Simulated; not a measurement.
## InGa3N4 (P3m1), random displacements

Level of theory: DFT r2SCAN, scalar-relativistic, plane waves, PAW. The runs took a 500 eV cutoff, a Γ-centred 12×12×4 mesh and Gaussian smearing (0.05 eV). No spin polarisation. Energies are free energies at this smearing, counted from the undisturbed cell; pressure is positive in compression.

Zero of the scan (as given, not relaxed at this level, and it needn't be the usual structure):

```
CELL_PARAMETERS angstrom
3.30561 0.00000 0.00000
-1.65280 2.86274 0.00000
0.00000 0.00000 10.82516
ATOMIC_POSITIONS crystal
In 0.00000 0.00000 0.99853
Ga 0.66667 0.33333 0.25949
Ga 0.66667 0.33333 0.73801
Ga 0.00000 0.00000 0.49822
N 0.66667 0.33333 0.07996
N 0.66667 0.33333 0.55597
N 0.00000 0.00000 0.31644
N 0.00000 0.00000 0.79518
```

After a displacement of all atoms with no net shift and a strain of the cell, the run gives ΔE = 161.1 meV/atom; stress (xx, yy, zz, yz, xz, xy; compression positive) (-3.02, -12.70, -8.78, 6.49, 5.32, 4.90) GPa; gap on the mesh 0.28 eV.

| atom | Fx (eV/Å) | Fy | Fz |
| --- | --- | --- | --- |
| In1 | -1.294 | -0.214 | 1.147 |
| Ga2 | 0.026 | -0.258 | 1.173 |
| Ga3 | -0.216 | 0.052 | 0.083 |
| Ga4 | -4.014 | -2.261 | -2.882 |
| N5 | 1.302 | 0.123 | -0.419 |
| N6 | 4.410 | 2.267 | 2.641 |
| N7 | -0.140 | 0.151 | -0.876 |
| N8 | -0.074 | 0.140 | -0.869 |

**Question.** Which displacements (Å, in the unstrained cell) and strain were applied?

**Answer.**
```tsv
atom	ux	uy	uz
In1	0.07	-0.04	-0.06
Ga2	-0.01	0.04	-0.03
Ga3	0.05	-0.04	-0.03
Ga4	0.06	0.04	0.12
N5	-0.06	0.06	-0.02
N6	-0.19	-0.02	-0.06
N7	0.01	0.01	0.08
N8	0.07	-0.05	0.00
```
Strain (Voigt, engineering shear): (-0.0028, 0.0351, 0.0073, -0.0578, -0.0305, 0.0221).

Cost: 1 run of about 7.6 core-minutes, on Intel Xeon Processor @ 2.50GHz (Skylake/Cascade Lake) (shared hosts).